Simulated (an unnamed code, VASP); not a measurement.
## Two plane-wave programs on CuO

Contents of POSCAR:

```
CuO
1.0
    2.3463500000     -1.7141500000      0.0000000000
    2.3463500000      1.7141500000      0.0000000000
   -0.8519200000      0.0000000000      5.0658700000
Cu O
2 2
Direct
    0.0033000000      0.4967000000      0.0000000000
    0.4967000000      0.0033000000      0.5000000000
    0.5719000000      0.4073000000      0.2602000000
    0.4073000000      0.5719000000      0.7602000000
```

INCAR.step1

```
SYSTEM = CuO
PREC = Accurate
ENCUT = 520
ISMEAR = -1
SIGMA = 0.05
LREAL = .False.
LASPH = .True.
NELM = 80
NBANDS = 25
GGA = PE
ALGO = Normal
EDIFF = 1E-4
LWAVE = .True.
LCHARG = .False.
```

The input INCAR.step2:

```
SYSTEM = CuO
PREC = Accurate
ENCUT = 520
EDIFF = 1E-6
ISMEAR = -1
SIGMA = 0.05
LREAL = .False.
LASPH = .True.
NELM = 80
ALGO = Normal
ISIF = 2
LWAVE = .False.
LCHARG = .False.
METAGGA = R2SCAN
LMIXTAU = .True.
NBANDS = 25
ISTART = 1
```

KPOINTS

```
Automatic mesh
0
Gamma
  7 7 4
  0 0 0
```

Input for the unnamed code:

```yaml
crystal:
  lattice:
    - [2.34635, -1.71415, 0.0]
    - [2.34635, 1.71415, 0.0]
    - [-0.85192, 0.0, 5.06587]
  atoms:
    - { symbol: Cu, position: [0.0033, 0.4967, 0.0] }
    - { symbol: Cu, position: [0.4967, 0.0033, 0.5] }
    - { symbol: O, position: [0.5719, 0.4073, 0.2602] }
    - { symbol: O, position: [0.4073, 0.5719, 0.7602] }
hamiltonian:
  xc: r2scan
  pseudopotentials: { kind: paw }
basis:
  ecutwfc: 500
kpoints:
  mp_grid: { grid: [7, 7, 4] }
scf:
  occupations: { method: fermi_dirac, width: 0.05 }
  lower_state_search: "off"
output:
  forces: true
  stress: true
```

Alike in both runs: task single point; functional r2SCAN; k mesh 7 × 7 × 4; occupations fermi-dirac, width 0.05 eV; no spin polarisation.

|  | VASP | unnamed code |
| --- | --- | --- |
| version | VASP 6.6.1 | unnamed code |
| potentials or method | VASP PAW PBE potentials, release 64 (Cu, O) | PAW, plane waves, scalar-relativistic |
| plane-wave cutoff (eV) | 520 | 500 |
| valence electrons in the cell | 34 | 50 |

```csv
,VASP,unnamed code,unnamed code less VASP
pressure (GPa),-0.2,-1.2,-1.00
largest component of the traceless stress (GPa),1.97,1.80,-0.166
rms of the force components (eV/Å),0.566,0.549,-0.0167
```

Atom by atom the forces differ by 0.027 eV/Å (rms over components). The two sets of potentials don't hold the same shells in valence.

Caveats: the PAW data sets were made with another functional, which shifts forces and pressure a little (VASP); the run has no spin polarisation.

Time and hardware:

- unnamed code: 4.4 s of wall time on 2 threads of an Intel Xeon 6975P-C (Granite Rapids), started by `dft run input.yaml --threads 2 --pin off --max-ram 5120MiB --backend cpu --events-out ev --progress --plain --runs-dir out`.

Each time is that of a single run on a host shared with other jobs, which can slow it. A run may also have computed things that aren't shown. The unnamed code was a development build.
